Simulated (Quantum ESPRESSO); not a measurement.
Wanted: the native input for a Quantum ESPRESSO 7.5 run.

```
Task                : single point
Functional          : PBE
Potentials or basis : SSSP 1.3 efficiency PBE
Cutoff              : 816 eV
Density cutoff      : 3265 eV
k mesh              : 11 × 11 × 11
Occupations         : fermi-dirac, width 0.05 eV
Spin                : no spin polarisation
Mixing beta         : 0.5
Most SCF iterations : 120
SCF threshold       : 4e-10 Ry
```

The system is AgPd.

```xyz
2
Lattice="1.4119 0.8152 4.6344 -1.4119 0.8152 4.6344 0.0000 -1.6304 4.6344" Properties=species:S:1:pos:R:3 pbc="T T T"
Ag    0.0000    0.0000    0.0000
Pd    0.0000    0.0000    6.9515
```

The cell comes from a database or a generator and needn't be the stable form of this composition.

One way to write it, as run:

pw.in

```
&CONTROL
  calculation = 'scf'
  prefix = 'pwscf'
  outdir = './tmp'
  pseudo_dir = './pseudo'
  tprnfor = .true.
  tstress = .true.
  disk_io = 'low'
/
&SYSTEM
  ibrav = 0
  celldm(1) = 8
  nat = 2
  ntyp = 2
  ecutwfc = 60
  nbnd = 27
  occupations = 'smearing'
  smearing = 'fd'
  degauss = 0.00367493
/
&ELECTRONS
  conv_thr = 4d-10
  electron_maxstep = 120
  mixing_beta = 0.5
/
ATOMIC_SPECIES
Ag   107.8682 Ag_ONCV_PBE-1.0.oncvpsp.upf
Pd   106.4200 Pd_ONCV_PBE-1.0.oncvpsp.upf
CELL_PARAMETERS alat
  0.3335231532814   0.1925596823248   1.0947077933477
 -0.3335231532814   0.1925596823248   1.0947077933477
  0.0000000000000  -0.3851193646496   1.0947077933477
ATOMIC_POSITIONS crystal
Ag     0.0000000000    0.0000000000    0.0000000000
Pd     0.5000000000    0.5000000000    0.5000000000
K_POINTS automatic
11 11 11 0 0 0
```

pp_density.in

```
&INPUTPP
  prefix = 'pwscf'
  outdir = './tmp'
  filplot = 'density.dat'
  plot_num = 0
/
&PLOT
  nfile = 1
  filepp(1) = 'density.dat'
  iflag = 3
  output_format = 6
  fileout = 'density.cube'
/
```

pp_potential.in

```
&INPUTPP
  prefix = 'pwscf'
  outdir = './tmp'
  filplot = 'potential.dat'
  plot_num = 11
/
&PLOT
  nfile = 1
  filepp(1) = 'potential.dat'
  iflag = 3
  output_format = 6
  fileout = 'potential.cube'
/
```

pp_elf.in

```
&INPUTPP
  prefix = 'pwscf'
  outdir = './tmp'
  filplot = 'elf.dat'
  plot_num = 8
/
&PLOT
  nfile = 1
  filepp(1) = 'elf.dat'
  iflag = 3
  output_format = 6
  fileout = 'elf.cube'
/
```

Potentials or basis: SSSP 1.3 efficiency PBE.

Command:

```console
$ OMP_NUM_THREADS=1 mpirun -n 2 pw.x -nk 2 -in pw.in > pw.out
$ OMP_NUM_THREADS=1 mpirun -n 1 pp.x -in pp_density.in > pp_density.out
$ OMP_NUM_THREADS=1 mpirun -n 1 pp.x -in pp_potential.in > pp_potential.out
$ OMP_NUM_THREADS=1 mpirun -n 1 pp.x -in pp_elf.in > pp_elf.out
```

It gave:

```yaml
Pressure: 3.2 GPa
Band_gap_on_the_k_mesh: none (metal or under the smearing width)
```

Wall time 61 s on 2 MPI ranks on Intel(R) Xeon(R) 6975P-C (Granite Rapids) (shared host), peak memory 0.22 GiB a rank.
